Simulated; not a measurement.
Runs of the program on MnTlCl3. It takes space group Pm-3m (No. 221, cubic). Conventional cell: a = 5.069 Å, b = 5.069 Å, c = 5.069 Å, α = 90.00°, β = 90.00°, γ = 90.00°. Tl (site symmetry m-3m) has 12 Cl at 3.58 Å as nearest neighbours. Mn (site symmetry m-3m) has 6 Cl at 2.53 Å as nearest neighbours. Around Cl (site symmetry 4/mmm) lie 2 Mn at 2.53 Å. The cell comes from a database or a generator and needn't be the stable form of this composition.

```tsv
spin	fixed moment (μB)	pressure (GPa)	moment (μB)
collinear, ferromagnetic start	1.0	-2.7	1.00
collinear, program default start	0.0	-5.1	0.00
collinear, ferromagnetic start	4.0	(b)	4.00
collinear, ferromagnetic start	2.0	-2.7	2.00
collinear, ferromagnetic start	5.0	0.0	5.00
collinear, ferromagnetic start	6.0	1.4	6.00
collinear, ferromagnetic start	3.0	-2.8	3.00
collinear, ferromagnetic start	8.0	(a)	8.00
```

Alike in all rows: task single point; level PBE; potentials or basis built-in PAW; cell as given; k mesh 5 × 5 × 5; cutoff (eV) 420; smearing fermi-dirac 0.05 eV.

Question: Estimate the missing entries.

Answer: (a) 2.4; (b) -2.4.

Caveats: the total moment is fixed, so each spin has its own Fermi level; the thresholds are loose for stress; a cell with one magnetic atom can't hold antiferromagnetic order, which such compounds often take (some runs).

Timing: 8 timed runs behind this (PBE single point; inputs of 5 atoms) needed 2.6 to 31 s of wall time each (median 4.1 s), on 2 threads of Arm Neoverse V2. Launch command: `dft run input.yaml --threads 2 --pin off --max-ram 5632MiB --backend cpu --events-out ev --progress --plain --runs-dir out`. The hosts were shared, so the times are rough. The program was a development build.
